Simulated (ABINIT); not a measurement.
Runs of ABINIT 10.8.3 (patched build) on SiC (Moissanite 3C). Symmetry: F-43m, No. 216, cubic system. The conventional cell has a = 4.358 Å, b = 4.358 Å, c = 4.358 Å, α = 90.00°, β = 90.00°, γ = 90.00°. Around Si (site symmetry -43m) lie 4 C at 1.89 Å. C (site symmetry -43m) has 4 Si at 1.89 Å as nearest neighbours. 

| task | level | potentials or basis | k mesh | cutoff (eV) | fine-grid cutoff | mesh quality | gap on the mesh (eV) | pressure (GPa) | V0 of scaled cells (Å³/atom) | B0 (GPa) |
| --- | --- | --- | --- | --- | --- | --- | --- | --- | --- | --- |
| band structure | PBE | PseudoDojo NC SR PBE v0.5 standard | 10 × 10 × 10 | 1116 | - | not flagged | 1.36 | 3.2 | - | - |
| equation of state | WC | JTH PAW PBE v2.0 | 10 × 10 × 10 | 544 | 1088.46 eV | not flagged | - | - | 10.32 | 221 |
| equation of state | PBE+D3 | JTH PAW PBE v2.0 | 10 × 10 × 10 | 544 | 1088.46 eV | not flagged | - | - | 10.39 | 218 |
| band structure | revPBE | JTH PAW PBE v2.0 | 10 × 10 × 10 | 544 | 1088.46 eV | not flagged | 1.37 | (c) | - | - |
| single point | PBEsol | JTH PAW PBE v2.0 | 4 × 4 × 4 | 544 | 1088.46 eV | coarse | 1.19 | -0.2 | - | - |
| band structure | PBE | JTH PAW PBE v2.0 | 10 × 10 × 10 | 544 | 1088.46 eV | not flagged | 1.36 | 2.8 | - | - |
| equation of state | revPBE | JTH PAW PBE v2.0 | 10 × 10 × 10 | 544 | 1088.46 eV | not flagged | - | - | 10.59 | (a) |
| equation of state | PW91 | PseudoDojo NC SR PBE v0.4.1 standard | 10 × 10 × 10 | 1116 | - | not flagged | - | - | 10.52 | 211 |
| equation of state | BP86 | PseudoDojo NC SR PBE v0.4.1 standard | 10 × 10 × 10 | 1116 | - | not flagged | - | - | 10.59 | (b) |
| band structure | BP86 | PseudoDojo NC SR PBE v0.4.1 standard | 10 × 10 × 10 | 1116 | - | not flagged | 1.46 | 4.9 | - | - |
| band structure | r2SCAN | JTH PAW LDA v2.0 | 10 × 10 × 10 | 653 | 1251.72 eV | not flagged | 1.70 | 0.8 | - | - |
| band structure | LDA-VWN | JTH PAW LDA v2.0 | 10 × 10 × 10 | 544 | 1088.46 eV | not flagged | 1.32 | -4.8 | - | - |

Alike in all rows: no spin polarisation; cell as given; smearing fermi-dirac 0.05 eV.

Task: Fill in the values left out.

Result: (a) 209; (b) 207; (c) 5.0.

Caveats: some runs use coarse meshes; pressures at fixed basis lie under the slope of the energies (some runs); the PAW data sets were made with another functional, which shifts forces and pressure a little (some runs); the potentials were made for another functional, which shifts forces and pressure (some runs).

A k mesh can miss the band edges.

Run times: 12 timed runs behind this (inputs of 2 atoms) needed 7 s to 3.1 min of wall time each (median 45 s), on one thread of Arm Neoverse V1 or Arm Neoverse V2. For example: PBEsol single point, 7 s; revPBE band structure, 26 s; PBE+D3 equation of state, 40 s; WC equation of state, 46 s; PW91 equation of state, 89 s; r2SCAN band structure, 3.1 min. Launch command: `abinit run.abi > log 2>&1`. Each time covers all that its run computed. The hosts were shared with other jobs, which can slow a run.
